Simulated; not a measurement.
## Where the states of Zr3Al lie

```cif
data_structure
_symmetry_space_group_name_H-M 'P 1'
_symmetry_Int_Tables_number 1
_cell_length_a 4.3917
_cell_length_b 4.3917
_cell_length_c 4.3917
_cell_angle_alpha 90.000
_cell_angle_beta 90.000
_cell_angle_gamma 90.000
_cell_volume 84.70
loop_
_atom_site_label
_atom_site_type_symbol
_atom_site_fract_x
_atom_site_fract_y
_atom_site_fract_z
_atom_site_occupancy
Zr1 Zr 0.00000 0.50000 0.50000 1
Zr2 Zr 0.50000 0.00000 0.50000 1
Zr3 Zr 0.50000 0.50000 0.00000 1
Al1 Al 0.00000 0.00000 0.00000 1
```

The runs use the primitive cell with vectors (4.392, 0.000, 0.000), (0.000, 4.392, 0.000), (0.000, 0.000, 4.392) Å, to which the k mesh refers.

The cell is COD entry 1527791, as deposited and not checked against the literature; nothing was relaxed.

Spin polarisation is left out, and whether a magnetic state lies lower isn't shown here.

Theory: DFT, PBE, all-electron LAPW, scalar-relativistic.

Numerical set-up: a Γ-centred 8×8×8 k mesh, Fermi–Dirac smearing of 0.08 eV, basis error target 0.5 meV/atom, no spin polarisation.

States per eV and cell, averaged over 0.6 eV, from -5.8 to 2.4 eV, with energies (bin centres) from the Fermi level; empty bins are left out. The partial columns, the largest 5 alone, are projections on Löwdin-orthogonalised atomic shells (those that the program's projection atoms carry: the occupied ones and, for some elements, an empty d or f shell; other empty shells have no column), summed over atoms of an element. Weights on diffuse s and p shells depend on that basis and aren't pure angular character.

| E (eV) | total | Zr 4d | Al 3p | Zr 5s | Al 3s | Zr 4p |
| --- | --- | --- | --- | --- | --- | --- |
| -5.6 | 1.68 | 0.38 | 0.07 | 0.39 | 0.78 | 0.04 |
| -5.0 | 0.86 | 0.27 | 0.02 | 0.08 | 0.46 | 0.02 |
| -4.4 | 0.01 | 0.00 | 0.00 | 0.00 | 0.00 | 0.00 |
| -3.8 | 0.58 | 0.15 | 0.18 | 0.18 | 0.02 | 0.01 |
| -3.2 | 2.54 | 1.08 | 0.63 | 0.60 | 0.12 | 0.04 |
| -2.6 | 3.00 | 1.57 | 0.84 | 0.47 | 0.02 | 0.05 |
| -2.0 | 3.23 | 2.39 | 0.53 | 0.22 | 0.02 | 0.04 |
| -1.4 | 4.86 | 3.52 | 0.93 | 0.27 | 0.02 | 0.07 |
| -0.8 | 4.88 | 4.04 | 0.53 | 0.17 | 0.01 | 0.05 |
| -0.2 | 3.05 | 2.62 | 0.16 | 0.15 | 0.01 | 0.04 |
| 0.4 | 5.65 | 4.78 | 0.46 | 0.13 | 0.03 | 0.06 |
| 1.0 | 2.35 | 1.79 | 0.29 | 0.08 | 0.04 | 0.02 |
| 1.6 | 2.36 | 2.03 | 0.03 | 0.13 | 0.02 | 0.01 |
| 2.2 | 4.90 | 4.14 | 0.09 | 0.32 | 0.08 | 0.01 |

(1) Which of the resolved shells contributes most within 0.3 eV of the Fermi level?

(2) Where is the centre of the filled Zr 4d states between -14 eV and the top of the filled states?

## Answers

(1) Zr 4d, with 84 % of all states there; Al 3p follows with 7 %.

(2) -1.67 eV from the Fermi level.

Time and hardware: the run behind this (4 atoms in its input) took 55 s (wall time) on one thread (processor not recorded). The program was a development build.
